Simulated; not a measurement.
The system is CoPd.

```
Pd Co
1.0
     1.34593    0.77707    4.29392
    -1.34593    0.77707    4.29392
     0.00000   -1.55415    4.29392
Pd Co
1 1
Direct
  0.50000 0.50000 0.50000
  0.00000 0.00000 0.00000
```

The cell comes from a database or a generator and needn't be the stable form of this composition.

A run of the program on this cell left the log below. Logs are shortened: lines on timing, memory, paths and dates and some standing lists are left out, and cuts for length are marked.

```text
Warning: RAYON_NUM_THREADS=2 ignored (pool sized by the plan → 2); use --threads N
basis.fft_grid_basis auto: the FFT boxes are laid along the combinations [[1, 0, -1], [0, 1, -1], [0, 0, 1]] of the cell's own vectors, 2.692, 2.692 and 4.567 Å long. The dense box has 18×18×32 points. Along the cell's own vectors, as sized, it would have 32×32×32, 3.16 times as many. Of the 12 symmetry operations that the crystal satisfies within crystal.symmetry.tolerance (time reversal apart; of a slab, those that keep its plane) the dense box along the cell's own vectors carries 12, and the one as laid loses 8 of those. basis.fft_grid_basis: typed keeps the cell's own vectors: state it where this run's energies or levels are differenced outside the engine with another run's, or held beside a run that keeps those vectors.
Engine: dft, x86_64-unknown-linux-gnu
Pseudopotentials: kind: paw
Pseudopotential: Pd, paw, valence charge 18, recommended cutoff 420 eV (normal), Pd.paw
Pseudopotential: Co, paw, valence charge 17, recommended cutoff 420 eV (normal), Co.paw
Functional definition: PBEsol
  exchange = pbesol_x
  correlation = pbesol_c
Crystal: 2 atoms, lattice volume = 26.946 Å³
Basis set: ecut = 420 eV, 537 PW (Γ), FFT grids on a1−a3, a2−a3, a3, exchange–correlation on 36×36×64 points (8 copies of the dense FFT grid, shifted against one another)
Bands: 23, of which v1, the nominal top of the filled ones, is band 18 counted from 1 (17 counted from 0)
Symmetry: 12 space group operations
Space group: R-3m (ITA 166), of the structure as read, at distance tolerance 3.0e-5 Å
Magnetic group: BNS 166.97 (UNI 1327), of the structure as read, at distance tolerance 3.0e-5 Å
k-points: 146 of 1331
Non-local potential: Pd, projectors of the file, l = 0: 2, l = 1: 2, l = 2: 2, l = 3: 1
Non-local potential: Co, projectors of the file, l = 0: 3, l = 1: 2, l = 2: 3, l = 3: 1
PAW form: soft (Blöchl's): semilocal exchange-correlation on the pseudo side does not see the compensation charge
PAW frozen core: Pd, regenerated for the run's functional, and the local potential with it (the file was generated under x = pbe(κ = 0.804, μ = 0.2195149727645171), c = pbe(β = 0.06672455060314922))
PAW frozen core: Co, regenerated for the run's functional, and the local potential with it (the file was generated under x = pbe(κ = 0.804, μ = 0.2195149727645171), c = pbe(β = 0.06672455060314922))
PAW one-centre angular grid: Pd, 590 points (default); XC on 64 Gauss nodes
PAW one-centre angular grid: Co, 590 points (default); XC on 64 Gauss nodes
Initial density: superposition of atomic densities (chi_scale 0.1, normalization cell)
Starting moments: Σ|m| = 1.82 μB on 1 of 2 sites
Initial wavefunctions: pseudopotential atomic-orbital guess
Functional: x = pbesol(κ = 0.804, μ = 0.12345679012345678), c = pbesol(β = 0.046)
[... 25 lines left out ...]
Per-site moments (μB) at R_I (Å): [(0.2998041992013466, 1.0933053176178817), (1.9783170193760926, 1.0933053176178817)]
Free energy (F): -11999.386786 eV
Harris-Foulkes:  -11999.386786 eV  (|F-HF|=8.28e-10)
Internal energy: -11999.370225 eV  (E = F + TS)
E sigma→0 (E₀):  -11999.378505 eV
Entropy (-TS):   -0.016561 eV (-8.280 meV/atom)
Fermi energy:    18.335881 eV
--- Per-component energies (eV) ---
  E_band       = -419.925098
  E_kinetic    = 962.546319
  E_local      = -4758.312221  (includes V_loc(G=0)·N_el)
  E_nonlocal   = 677.065251
  E_hartree    = 1964.718025
  E_xc         = -323.890478
  E_vxc        = -413.620313  (∫ρ·V_xc dr)
  E_paw        = -5167.848939  (= ΣΔE_a)
  E_vpaw       = -817.039877  (= ΣTr[D̂ρ^β])
  E_aug_tail   = 0.000257  (compensation charges beyond the density's cutoff)
  E_ewald      = -5354.139383
  E_core_change = 0.490943  (= ΣΔE_core)
  E_smearing   = -0.016561  (= −TS)
  E_closure    = 0.000000  (closes the sum)
  Σ components = -11999.386786   (vs F -11999.386786, Δ=0.00e0)
--- Forces (eV/Å), atoms counted from 1 ---
  atom   1  Pd     0.00000000     0.00000000    -0.00000000
  atom   2  Co    -0.00000000     0.00000000    -0.00000000
  max |Σ_I F_I| component: 1.01e-28 eV/Å
--- Stress (GPa, compression-positive) ---
      -10.534563       0.000000       0.000000
        0.000000     -10.534563      -0.000000
        0.000000      -0.000000      -9.150693
  P = ⅓ Tr σ = -10.0733 GPa (-100.733 kbar)
--- Band table (eV; the first three rows and the last of 292) ---
  k-point 0 ↑: bands = ["-77.5913", "-66.3258", "-41.0729", "-40.8852", "-40.8852", "-32.1349", "-31.8184", "-31.8184", "10.2262", "12.7396", "14.9364", "14.9364", "15.4725", "15.4725", "15.5189", "16.5556", "16.5556", "17.5288", "17.5288", "18.5908", "24.6012", "35.2904", "37.3267"]
  k-point 1 ↑: bands = ["-77.5903", "-66.3219", "-41.0718", "-40.8933", "-40.8872", "-32.1309", "-31.8505", "-31.8262", "10.4960", "12.9298", "14.8155", "15.0917", "15.3443", "15.5443", "15.5811", "16.4640", "16.5901", "16.6983", "17.4679", "19.6724", "24.6946", "35.1821", "36.6013"]
  k-point 2 ↑: bands = ["-77.5877", "-66.3115", "-41.0687", "-40.9150", "-40.8926", "-32.1204", "-31.9360", "-31.8470", "11.2534", "13.3952", "14.5706", "14.9446", "15.4503", "15.7015", "15.7874", "15.8637", "16.3488", "16.7214", "17.3066", "21.1899", "25.0915", "32.4639", "35.8063"]
  k-point 145 ↓: bands = ["-75.2578", "-66.0618", "-38.7479", "-38.6316", "-38.6247", "-31.8265", "-31.6081", "-31.5837", "12.3274", "12.6354", "14.9163", "15.2137", "15.5758", "16.4714", "16.9424", "17.6461", "17.6976", "17.8390", "18.6230", "18.7440", "31.9675", "33.7991", "35.7310"]
```

What input gives this log?

Single point with PBEsol, collinear spin, random start. The files as run (others can give the same):

input.yaml
```yaml
crystal:
  lattice:
    - [1.3459330638, 0.7770748167, 4.2939193827]
    - [-1.3459330638, 0.7770748167, 4.2939193827]
    - [0.0, -1.5541496334, 4.2939193827]
  atoms:
    - { symbol: Pd, position: [0.5, 0.5, 0.5] }
    - { symbol: Co, position: [0.0, 0.0, 0.0], spin: 1.82 }
hamiltonian:
  xc: pbesol
  pseudopotentials: { kind: paw }
magnetization:
  spin_polarized: true
kpoints:
  mp_grid: { grid: [11, 11, 11] }
scf:
  occupations: { method: fermi_dirac, width: 0.05 }
output:
  forces: true
  stress: true
  eigenvalues: true
```

Potentials or basis: built-in PAW.
Run with:
```bash
$ dft run input.yaml --threads 2 --pin off --max-ram 5632MiB --backend cpu --events-out ev --progress --plain --runs-dir out
```

Caveat: the PAW data sets come from PBE, with cores solved anew for the run's functional, which leaves a small shift of forces and pressure.

The PBEsol single point behind this (2 atoms in its input) took 7.2 s of wall time on 2 threads of Intel Xeon Platinum 8488C (Sapphire Rapids), with a peak memory of 0.5 GiB. The host was shared with other jobs. The program was a development build.
